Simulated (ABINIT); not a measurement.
# TlBiSe2 (R-3m) in ABINIT: single point with PBE

Aim: the single point of TlBiSe2 with PBE.

All numbers are computed with ABINIT 10.8.3 (patched build); they aren't measurements. Logs are shortened: lines on timing, memory, paths and dates and some standing lists are left out, and cuts for length are marked. The log counts tension as positive stress, the text compression.

## 1. Starting point

Symmetry: R-3m, No. 166, trigonal system. Conventional cell: a = 4.282 Å, b = 4.282 Å, c = 22.755 Å, α = 90.00°, β = 90.00°, γ = 120.00°. Bi (site symmetry -3m) has 6 Se at 2.97 Å as nearest neighbours. Tl (site symmetry -3m) has 6 Se at 3.28 Å as nearest neighbours. Around Se (site symmetry 3m) lie 3 Bi at 2.97 Å and 3 Tl at 3.28 Å.

The cell comes from a database or a generator and needn't be the stable form of this composition.

## 2. Single point, PBE

run.abi

```
pp_dirpath "./"
pseudos "Bi.upf, Tl.upf, Se.upf"

acell 3*1.0
rprim
     4.0462139283     2.3360827007    14.3335361647
    -4.0462139283     2.3360827007    14.3335361647
     0.0000000000    -4.6721654014    14.3335361647
ntypat 3
znucl 83 81 34
natom 4
typat 1 2 3 3
xred
     0.0000000000     0.0000000000     0.0000000000
     0.5000000000     0.5000000000     0.5000000000
     0.2611963700     0.2611963700     0.2611963700
     0.7388036300     0.7388036300     0.7388036300

ecut 40.0

kptopt 1
ngkpt 5 5 5
nshiftk 1
shiftk 0.0 0.0 0.0

ixc 11

nband 36
occopt 3
tsmear 0.05 eV

nstep 100
tolvrs 1.0e-10

iomode 3
prtwf 0
prtden 0
prteig 0
prtebands 0
```

Potentials or basis: PseudoDojo NC SR PBE v0.4.1 standard.

Started as:

```bash
$ abinit run.abi > log 2>&1
```

run.abo:

```text
.Version 10.8.3 of ABINIT
 Symmetries : space group R-3 m (#166); Bravais hR (rhombohedral)
================================================================================
 Values of the parameters that define the memory need of the present run
     intxc =       0    ionmov =       0      iscf =       7    lmnmax =       6
     lnmax =       6     mgfft =      90  mpssoang =       3    mqgrid =    3001
     natom =       4  nloc_mem =       1    nspden =       1   nspinor =       1
    nsppol =       1      nsym =      12    n1xccc =    2501    ntypat =       3
    occopt =       3   xclevel =       2
       mpw =        9872          nfft =      729000          nkpt =          19
================================================================================
================================================================================

--------------------------------------------------------------------------------
------------- Echo of variables that govern the present computation ------------
--------------------------------------------------------------------------------
 -outvars: echo values of preprocessed input variables --------
            acell      1.0000000000E+00  1.0000000000E+00  1.0000000000E+00 Bohr
              amu      2.08980370E+02  2.04383300E+02  7.89600000E+01
             ecut      4.00000000E+01 Hartree
              ixc          11
         kptrlatt        5    0    0      0    5    0      0    0    5
          kptrlen      4.04621393E+01
            natom           4
            nband          36
            ngfft          90      90      90
             nkpt          19
            nstep         100
             nsym          12
           ntypat           3
           occopt           3
           prtden           0
        prtebands           0
           prteig           0
            prtwf           0
            rprim      4.0462139283E+00  2.3360827007E+00  1.4333536165E+01
                      -4.0462139283E+00  2.3360827007E+00  1.4333536165E+01
                       0.0000000000E+00 -4.6721654014E+00  1.4333536165E+01
          spgroup         166
           tolvrs      1.00000000E-10
           tsmear      1.83746611E-03 Hartree
            typat      1  2  3  3
           xangst      0.0000000000E+00  0.0000000000E+00  0.0000000000E+00
                       1.1614339959E-16 -9.7755927244E-17  1.1377471027E+01
                      -4.1429444878E-17 -4.1847672748E-17  5.9435082642E+00
                       2.7778887924E-16  6.1592690154E-17  1.6811433790E+01
            xcart      0.0000000000E+00  0.0000000000E+00  0.0000000000E+00
                       2.1947921656E-16 -1.8473192968E-16  2.1500304247E+01
                      -7.8290304369E-17 -7.9080640500E-17  1.1231602846E+01
                       5.2494490258E-16  1.1639331575E-16  3.1769005648E+01
             xred      0.0000000000E+00  0.0000000000E+00  0.0000000000E+00
                       5.0000000000E-01  5.0000000000E-01  5.0000000000E-01
                       2.6119637000E-01  2.6119637000E-01  2.6119637000E-01
                       7.3880363000E-01  7.3880363000E-01  7.3880363000E-01
            znucl       83.00000   81.00000   34.00000

================================================================================

 chkinp: Checking input parameters for consistency.

================================================================================
== DATASET  1 ==================================================================

--- !DatasetInfo
iteration_state: {dtset: 1, }
dimensions: {natom: 4, nkpt: 19, mband: 36, nsppol: 1, nspinor: 1, nspden: 1, mpw: 9872, }
cutoff_energies: {ecut:  40.0, pawecutdg:  -1.0, }
electrons: {nelect:   6.00000000E+01, charge:   0.00000000E+00, occopt:   3.00000000E+00, tsmear:   1.83746611E-03, }
meta: {optdriver: 0, ionmov: 0, optcell: 0, iscf: 7, paral_kgb: 0, }
...

 Exchange-correlation functional for the present dataset will be:
  GGA: Perdew-Burke-Ernzerhof functional - ixc=11
  J.P.Perdew, K.Burke, M.Ernzerhof, PRL 77, 3865 (1996)

 Real(R)+Recip(G) space primitive vectors, cartesian coordinates (Bohr,Bohr^-1):
 R(1)=  4.0462139  2.3360827 14.3335362  G(1)=  0.1235723  0.0713445  0.0232555
 R(2)= -4.0462139  2.3360827 14.3335362  G(2)= -0.1235723  0.0713445  0.0232555
 R(3)=  0.0000000 -4.6721654 14.3335362  G(3)=  0.0000000 -0.1426890  0.0232555
 Unit cell volume ucvol=  8.1290847E+02 bohr^3
 Angles (23,13,12)=  3.11371524E+01  3.11371524E+01  3.11371524E+01 degrees

 getcut: wavevector=  0.0000  0.0000  0.0000  ngfft=  90  90  90
         ecut(hartree)=     40.000   => boxcut(ratio)=   2.09747

--- Pseudopotential description ------------------------------------------------
- pspini: atom type   1  psp file is ./Bi.upf
12 -101130 2 -1 1490                          pspcod,pspxc,lmax,lloc,mmax
     nproj     2     2     2

- pspini: atom type   2  psp file is ./Tl.upf
12 -101130 2 -1 2032                          pspcod,pspxc,lmax,lloc,mmax
     nproj     2     2     2

- pspini: atom type   3  psp file is ./Se.upf
12 -101130 2 -1 1214                          pspcod,pspxc,lmax,lloc,mmax
     nproj     2     2     2

   8.37056138E+03                                ecore*ucvol(ha*bohr**3)
--------------------------------------------------------------------------------

================================================================================

--- !BeginCycle
iteration_state: {dtset: 1, }
solver: {iscf: 7, nstep: 100, nline: 4, wfoptalg: 0, }
tolerances: {tolvrs: 1.00E-10, }
...

     iter   Etot(hartree)      deltaE(h)  residm     vres2
 ETOT  1  -382.28509931623    -3.823E+02 1.071E+00 6.181E+02
 ETOT  2  -385.38157297526    -3.096E+00 3.169E-02 3.560E+02
 ETOT  3  -385.39507794878    -1.350E-02 1.695E-03 3.942E+01
 ETOT  4  -385.39640331451    -1.325E-03 7.088E-04 4.045E+00
 ETOT  5  -385.39648515989    -8.185E-05 4.758E-04 7.925E-01
 ETOT  6  -385.39650975791    -2.460E-05 2.510E-04 6.785E-02
 ETOT  7  -385.39651136920    -1.611E-06 2.294E-04 8.819E-04
 ETOT  8  -385.39651139562    -2.642E-08 1.301E-04 1.015E-04
 ETOT  9  -385.39651139661    -9.937E-10 1.015E-04 1.127E-05
 ETOT 10  -385.39651139668    -7.094E-11 6.653E-05 1.137E-06
 ETOT 11  -385.39651139664     4.297E-11 5.559E-05 3.459E-08
 ETOT 12  -385.39651139670    -5.900E-11 3.335E-05 1.951E-09
 ETOT 13  -385.39651139667     2.234E-11 3.304E-05 5.313E-11

 At SCF step   13       vres2   =  5.31E-11 < tolvrs=  1.00E-10 =>converged.

 Cartesian components of stress tensor (hartree/bohr^3)
  sigma(1 1)= -3.23232369E-05  sigma(3 2)=  0.00000000E+00
  sigma(2 2)= -3.23232369E-05  sigma(3 1)=  0.00000000E+00
  sigma(3 3)= -2.56424217E-05  sigma(2 1)=  0.00000000E+00

--- !ResultsGS
iteration_state: {dtset: 1, }
comment   : Summary of ground state results
lattice_vectors:
- [  4.0462139,   2.3360827,  14.3335362, ]
- [ -4.0462139,   2.3360827,  14.3335362, ]
- [  0.0000000,  -4.6721654,  14.3335362, ]
lattice_lengths: [  15.07579,   15.07579,   15.07579, ]
lattice_angles: [ 31.137,  31.137,  31.137, ] # degrees, (23, 13, 12)
lattice_volume:   8.1290847E+02
convergence: {deltae:  2.234E-11, res2:  5.313E-11, residm:  3.304E-05, diffor: null, }
etotal    :  -3.85396511E+02
entropy   :   0.00000000E+00
fermie    :   1.47756479E-01
cartesian_stress_tensor: # hartree/bohr^3
- [ -3.23232369E-05,   0.00000000E+00,   0.00000000E+00, ]
- [  0.00000000E+00,  -3.23232369E-05,   0.00000000E+00, ]
- [  0.00000000E+00,   0.00000000E+00,  -2.56424217E-05, ]
pressure_GPa:   8.8546E-01
xred      :
- [  0.0000E+00,   0.0000E+00,   0.0000E+00, Bi]
- [  5.0000E-01,   5.0000E-01,   5.0000E-01, Tl]
- [  2.6120E-01,   2.6120E-01,   2.6120E-01, Se]
- [  7.3880E-01,   7.3880E-01,   7.3880E-01, Se]
cartesian_forces: # hartree/bohr
- [ -0.00000000E+00,  -0.00000000E+00,  -0.00000000E+00, ]
- [ -0.00000000E+00,  -0.00000000E+00,  -0.00000000E+00, ]
- [  2.96822629E-19,  -3.45126161E-19,  -2.57899075E-03, ]
- [ -2.96822629E-19,   3.45126161E-19,   2.57899075E-03, ]
force_length_stats: {min:   0.00000000E+00, max:   2.57899075E-03, mean:   1.28949538E-03, }
...

 Integrated electronic density in atomic spheres:
 ------------------------------------------------
 Atom  Sphere_radius  Integrated_density
    1        2.00000         10.68495872
    2        2.00000          9.38530272
    3        2.00000         13.20200913
    4        2.00000         13.20200913
================================================================================

 ----iterations are completed or convergence reached----

 Mean square residual over all n,k,spin=   16.820E-08; max=  33.044E-06
 reduced coordinates (array xred) for    4 atoms
       0.000000000000      0.000000000000      0.000000000000
       0.500000000000      0.500000000000      0.500000000000
       0.261196370000      0.261196370000      0.261196370000
       0.738803630000      0.738803630000      0.738803630000
 rms dE/dt=  2.6139E-02; max dE/dt=  3.6966E-02; dE/dt below (all hartree)
    1       0.000000000000      0.000000000000      0.000000000000
    2       0.000000000000      0.000000000000      0.000000000000
    3       0.036966057251      0.036966057251      0.036966057251
    4      -0.036966057251     -0.036966057251     -0.036966057251

 cartesian coordinates (angstrom) at end:
    1      0.00000000000000     0.00000000000000     0.00000000000000
    2      0.00000000000000    -0.00000000000000    11.37747102730123
    3     -0.00000000000000    -0.00000000000000     5.94350826422251
    4      0.00000000000000     0.00000000000000    16.81143379037997

 cartesian forces (hartree/bohr) at end:
    1     -0.00000000000000    -0.00000000000000    -0.00000000000000
    2     -0.00000000000000    -0.00000000000000    -0.00000000000000
    3      0.00000000000000    -0.00000000000000    -0.00257899075472
    4     -0.00000000000000     0.00000000000000     0.00257899075472
 frms,max,avg= 1.0528686E-03 2.5789908E-03   0.000E+00  0.000E+00  0.000E+00 h/b

 cartesian forces (eV/Angstrom) at end:
    1     -0.00000000000000    -0.00000000000000    -0.00000000000000
    2     -0.00000000000000    -0.00000000000000    -0.00000000000000
    3      0.00000000000000    -0.00000000000000    -0.13261703670004
    4     -0.00000000000000     0.00000000000000     0.13261703670004
 frms,max,avg= 5.4140679E-02 1.3261704E-01   0.000E+00  0.000E+00  0.000E+00 e/A
 length scales=  1.000000000000  1.000000000000  1.000000000000 bohr
              =  0.529177210544  0.529177210544  0.529177210544 angstroms
 Fermi (or HOMO) energy (hartree) =   0.14776   Average Vxc (hartree)=  -0.35702
 Eigenvalues (hartree) for nkpt=  19  k points:
 kpt#   1, nband= 36, wtk=  0.00800, kpt=  0.0000  0.0000  0.0000 (reduced coord)
  -1.59082   -1.59082   -1.59082   -1.59082   -1.59076   -1.59076   -1.59076   -1.59076
  -1.59076   -1.59076   -0.70318   -0.70312   -0.70312   -0.70275   -0.70275   -0.36705
  -0.31244   -0.25492   -0.25492   -0.25342   -0.25228   -0.25228   -0.19884   -0.05920
   0.07191    0.07335    0.07335    0.09634    0.09634    0.14387    0.15162    0.20529
   0.20529    0.32999    0.34940    0.34940
      occupation numbers for kpt#   1
   2.00000    2.00000    2.00000    2.00000    2.00000    2.00000    2.00000    2.00000
   2.00000    2.00000    2.00000    2.00000    2.00000    2.00000    2.00000    2.00000
   2.00000    2.00000    2.00000    2.00000    2.00000    2.00000    2.00000    2.00000
   2.00000    2.00000    2.00000    2.00000    2.00000    1.78434    0.21766    0.00000
   0.00000    0.00000    0.00000    0.00000
 prteigrs : prtvol=0 or 1, do not print more k-points.

--- !EnergyTerms
iteration_state     : {dtset: 1, }
comment             : Components of total free energy in Hartree
kinetic             :  2.27384035506330E+02
hartree             :  1.06498714357759E+02
xc                  : -8.92578786421780E+01
Ewald energy        : -2.14283694211367E+02
psp_core            :  1.02970526685858E+01
local_psp           : -2.93918643063234E+02
non_local_psp       : -1.32116077519973E+02
internal            : -3.85396490904077E+02
'-kT*entropy'       : -2.04925966436646E-05
total_energy        : -3.85396511396673E+02
total_energy_eV     : -1.04871733294685E+04
band_energy         : -4.25109074977468E+01
...

 Cartesian components of stress tensor (hartree/bohr^3)
  sigma(1 1)= -3.23232369E-05  sigma(3 2)=  0.00000000E+00
  sigma(2 2)= -3.23232369E-05  sigma(3 1)=  0.00000000E+00
  sigma(3 3)= -2.56424217E-05  sigma(2 1)=  0.00000000E+00

-Cartesian components of stress tensor (GPa)         [Pressure=  8.8546E-01 GPa]
- sigma(1 1)= -9.50982462E-01  sigma(3 2)=  0.00000000E+00
- sigma(2 2)= -9.50982462E-01  sigma(3 1)=  0.00000000E+00
- sigma(3 3)= -7.54426094E-01  sigma(2 1)=  0.00000000E+00

== END DATASET(S) ==============================================================
================================================================================

 -outvars: echo values of variables after computation  --------
            acell      1.0000000000E+00  1.0000000000E+00  1.0000000000E+00 Bohr
           etotal     -3.8539651140E+02
            fcart     -0.0000000000E+00 -0.0000000000E+00 -0.0000000000E+00
                      -0.0000000000E+00 -0.0000000000E+00 -0.0000000000E+00
                       2.9682262941E-19 -3.4512616145E-19 -2.5789907547E-03
                      -2.9682262941E-19  3.4512616145E-19  2.5789907547E-03
            rprim      4.0462139283E+00  2.3360827007E+00  1.4333536165E+01
                      -4.0462139283E+00  2.3360827007E+00  1.4333536165E+01
                       0.0000000000E+00 -4.6721654014E+00  1.4333536165E+01
           strten     -3.2323236911E-05 -3.2323236881E-05 -2.5642421733E-05
                       0.0000000000E+00  0.0000000000E+00  0.0000000000E+00
           xangst      0.0000000000E+00  0.0000000000E+00  0.0000000000E+00
                       1.1614339959E-16 -9.7755927244E-17  1.1377471027E+01
                      -4.1429444878E-17 -4.1847672748E-17  5.9435082642E+00
                       2.7778887924E-16  6.1592690154E-17  1.6811433790E+01
             xred      0.0000000000E+00  0.0000000000E+00  0.0000000000E+00
                       5.0000000000E-01  5.0000000000E-01  5.0000000000E-01
                       2.6119637000E-01  2.6119637000E-01  2.6119637000E-01
                       7.3880363000E-01  7.3880363000E-01  7.3880363000E-01
 Calculation completed.
```

It took 15 min on 1 thread of Arm Neoverse V1, shared host; peak memory 0.4 GiB.

Results:

- Free energy: -10487.1733 eV
- Pressure: 0.9 GPa
- Largest force: 0.133 eV/Å
- Band gap on the k mesh: 0.21 eV, direct
- Valence electrons inside the program's atomic spheres: Bi 10.69; Tl 9.39; Se 13.20

Forces on the atoms (eV/Å):
```
Bi   0.000  0.000  0.000
Tl   0.000  0.000  0.000
Se   0.000  0.000 -0.133
Se   0.000  0.000  0.133
```

Levels at points of the mesh, in eV from the valence-band top:
```
           k point  band 28  band 29  band 30  band 31  band 32  band 33
(0.00, 0.00, 0.00)    -1.29    -1.29     0.00     0.21     1.67     1.67
```

Caveat: spin-orbit coupling is left out, which as a rule narrows the gap of such compounds by several tenths of an eV; an odd mesh through Γ misses points on the zone boundary, where band edges often lie.
